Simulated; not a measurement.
ThIr5:

```xyz
6
Lattice="5.3150 0.0000 0.0000 -2.6575 4.6029 0.0000 0.0000 0.0000 4.2880" Properties=species:S:1:pos:R:3 pbc="T T T"
Th    0.0000    0.0000    0.0000
Ir   -1.3288    2.3015    2.1440
Ir    1.3288    2.3015    2.1440
Ir    2.6575    0.0000    2.1440
Ir    2.6575    1.5343    0.0000
Ir    0.0000    3.0686    0.0000
```

Base run:

| Property | Result |
| --- | --- |
| Program | unnamed code |
| Functional | PBE |
| Potentials or basis | built-in PAW |
| Cutoff | 420 eV (not typed: the program's choice for these potentials) |
| k mesh | 6 × 6 × 6 |
| Occupations | fermi-dirac, width 0.05 eV |
| Spin | no spin polarisation |

Its results: band gap on the k mesh none (metal or under the smearing width); pressure 6.5 GPa.

Question: The run is repeated on the same cell with these changes: functional from PBE to r2SCAN; cutoff from 420 eV (not typed: the program's choice for these potentials) to 500 eV (not typed: the program's choice for these potentials); spin from no spin polarisation to spin-orbit coupling, no magnetisation; potential files from those of the base run to others of the same set. What comes out?

Answer: Band gap on the k mesh none (metal or under the smearing width); pressure 2.4 GPa.

Several settings changed at once, so the effect can't be laid on one alone.

Caveats: spin-orbit coupling is left out, which moves the levels of the heavy elements (some runs); the magnetic or orbital state may not be the lowest (some runs); the PAW data sets come from PBE, with cores solved anew for the run's functional, which leaves a small shift of forces and pressure (some runs).

Of two timed runs behind this (inputs of 6 atoms), the shorter took 4.9 s of wall time and the longer 3.8 min, on 2 threads of Arm Neoverse V1. Of these: PBE single point, 4.9 s. Launch command: `dft run input.yaml --threads 2 --pin off --max-ram 5120MiB --backend cpu --events-out ev --progress --plain --runs-dir out`. The hosts were shared with other jobs. The program was a development build.
